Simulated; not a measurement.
**ZrPbO$_{3}$: one atom moved along a line**

These are results of an electronic-structure code, DFT r2SCAN, scalar-relativistic, plane waves, PAW, not measurements. Settings: plane waves to 500 eV, k-mesh 6×6×6 (Γ-centred), Gaussian smearing 0.05 eV. Spin–orbit coupling is left out, which can shift energies with elements as heavy as these. No spin polarisation. Energies are free energies at this smearing, counted from the undisturbed cell; pressure is positive in compression.

The undisturbed cell (relaxed at this level; it needn't be the usual structure):

```yaml
crystal:
  lattice:
    - [4.15955, 0.00000, 0.00000]
    - [0.00000, 4.15955, 0.00000]
    - [0.00000, 0.00000, 4.15955]
  atoms:
    - { symbol: Zr, position: [0.00000, 0.00000, 0.00000] }
    - { symbol: Pb, position: [0.50000, 0.50000, 0.50000] }
    - { symbol: O, position: [0.50000, 0.00000, 0.00000] }
    - { symbol: O, position: [0.00000, 0.00000, 0.50000] }
    - { symbol: O, position: [0.00000, 0.50000, 0.00000] }
```

Atom 2 (Pb) is moved by x along the Cartesian unit vector (0.577, 0.577, 0.577); the cell and all other atoms stay fixed.

```csv
x (Å),ΔE (meV/cell)
-0.4500,-1.5
-0.2700,-18.4
-0.0900,-3.0
0.0000,0.0
0.1350,-6.5
0.1800,-10.7
0.2250,-14.9
0.3150,-20.1
0.3600,-18.8
0.4050,-13.2
```

(1) Predict the force along x on the moved atoms (eV/Å) at each point.

## Answers

(1)
| x (Å) | force along x on the moved atoms (eV/Å) |
| --- | --- |
| -0.4500 | 0.34 |
| -0.2700 | -0.06 |
| -0.0900 | -0.06 |
| 0.0000 | 0.00 |
| 0.1350 | 0.09 |
| 0.1800 | 0.10 |
| 0.2250 | 0.09 |
| 0.3150 | 0.01 |
| 0.3600 | -0.07 |
| 0.4050 | -0.19 |

Symmetry holds off the tilts and polar distortions that many cubic perovskites undergo.

Cost: 10 runs of about 0.62 core-minutes in all, on AMD EPYC 9R45 (Zen 5) (shared hosts).